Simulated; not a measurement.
# A sublattice moved along a line in Al2O3

These are results of DFT LDA, scalar-relativistic, plane waves, PAW, not measurements. Settings: plane waves to 420 eV, k-mesh 6×6×6 (Γ-centred), Gaussian smearing 0.05 eV. No spin polarisation. Energies are free energies at this smearing, counted from the undisturbed cell; pressure is positive in compression.

Reference structure (relaxed at this level; this form isn't the usual structure):

```
Al O
1.0
     4.81718   -2.73394    0.00000
     4.81718    2.73394    0.00000
     0.00000    0.00000    4.88929
Al O
4 6
Direct
  0.99357 0.67106 0.93106
  0.32894 0.00643 0.93106
  0.67106 0.99357 0.43106
  0.00643 0.32894 0.43106
  0.78068 0.21932 0.49232
  0.89859 0.65931 0.58665
  0.34069 0.10141 0.58665
  0.65931 0.89859 0.08665
  0.10141 0.34069 0.08665
  0.21932 0.78068 0.99232
```

Every O atom is moved by x along the Cartesian unit vector (-0.965, -0.190, -0.179); the cell and all other atoms stay fixed.

```csv
x (Å),ΔE (meV/cell),force along x on the moved atoms (eV/Å),pressure (GPa),gap on the mesh (eV)
-0.1000,587.3,11.78,1.7,4.27
-0.0750,?,8.80,?,4.27
-0.0500,147.0,5.87,0.4,4.27
-0.0250,36.9,2.94,0.1,4.27
0.0000,0.0,0.00,0.0,4.28
0.0250,37.3,?,?,4.28
0.0500,150.5,-6.08,0.5,4.29
0.0750,342.1,-9.28,1.1,4.30
0.0875,?,?,1.5,4.30
0.1000,615.6,-12.64,2.0,4.30
```

Question: Give the withheld values.

Answer: ΔE (meV/cell) at x (Å) = -0.0750: 330.2; pressure (GPa) at x (Å) = -0.0750: 0.9; force along x on the moved atoms (eV/Å) at x (Å) = 0.0250: -2.99; pressure (GPa) at x (Å) = 0.0250: 0.1; ΔE (meV/cell) at x (Å) = 0.0875: 468.4; force along x on the moved atoms (eV/Å) at x (Å) = 0.0875: -10.94.

Cost: 10 runs of about 14 core-minutes in all, on Intel Xeon Processor @ 2.50GHz (Skylake/Cascade Lake) (shared hosts).